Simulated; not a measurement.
# KBr under changes of volume

One of the cells (35.937 Å³/atom); the others are scaled copies at fixed shape and fractional positions:

```
CELL_PARAMETERS angstrom
0.00000 3.30000 3.30000
3.30000 0.00000 3.30000
3.30000 3.30000 0.00000
ATOMIC_POSITIONS crystal
Br 0.50000 0.50000 0.50000
K 0.00000 0.00000 0.00000
```

* Program: an electronic-structure code
* Functional: r2SCAN
* Potentials or basis: all-electron LAPW, scalar-relativistic
* Cutoff: 128 eV (chosen from the basis error)
* Basis error allowed: 0.001 eV/atom
* k mesh: 7 × 7 × 7
* Occupations: fermi-dirac, width 0.05 eV
* Spin: no spin polarisation

```tsv
volume (Å³/atom)	energy over the lowest point (meV/atom)	pressure (GPa)	gap on the mesh (eV)
33.781	?	?	?
34.500	3.62	0.8	5.20
35.218	1.00	0.4	5.14
35.937	0.00	0.1	5.08
36.656	0.45	-0.3	5.02
37.374	2.21	-0.5	4.97
38.093	5.11	-0.8	4.92
```

Task: What does the run at 33.781 Å³/atom give?

Result: Energy over the lowest point 8.10 meV/atom; pressure 1.2 GPa; gap on the mesh 5.26 eV.

Worked out: A Birch-Murnaghan fit of order 3 (a polynomial in V^(-2/3)) to the other rows has its minimum at 36.06 Å³/atom with B0 = V·E''(V) = 15.9 GPa and B' = 4.7. It gives 8.07 meV/atom at 33.781 Å³/atom, against the run's 8.10, and -dE/dV = 1.2 GPa, against 1.2. A straight line through the other rows of the gap, of slope -2.84 eV per unit of ln V (its deformation potential), extrapolates to 5.26 eV, against the run's 5.26.

Energies are extrapolated to zero smearing.

Caveats: an odd mesh through Γ misses points on the zone boundary, where band edges often lie (some runs). Spin-orbit coupling on Br is left out.

Cost: 7 timed runs behind this (r2SCAN single point; inputs of 2 atoms) needed 5.7 to 7.3 s of wall time each (median 6.6 s), on one thread of AMD EPYC 7R43 (Zen 3). Launch command: `dft run input.yaml --threads 1 --pin off --max-ram 3072MiB --backend cpu --events-out ev --progress --plain --runs-dir out`. The hosts were shared, so the times are rough. The program was a development build.
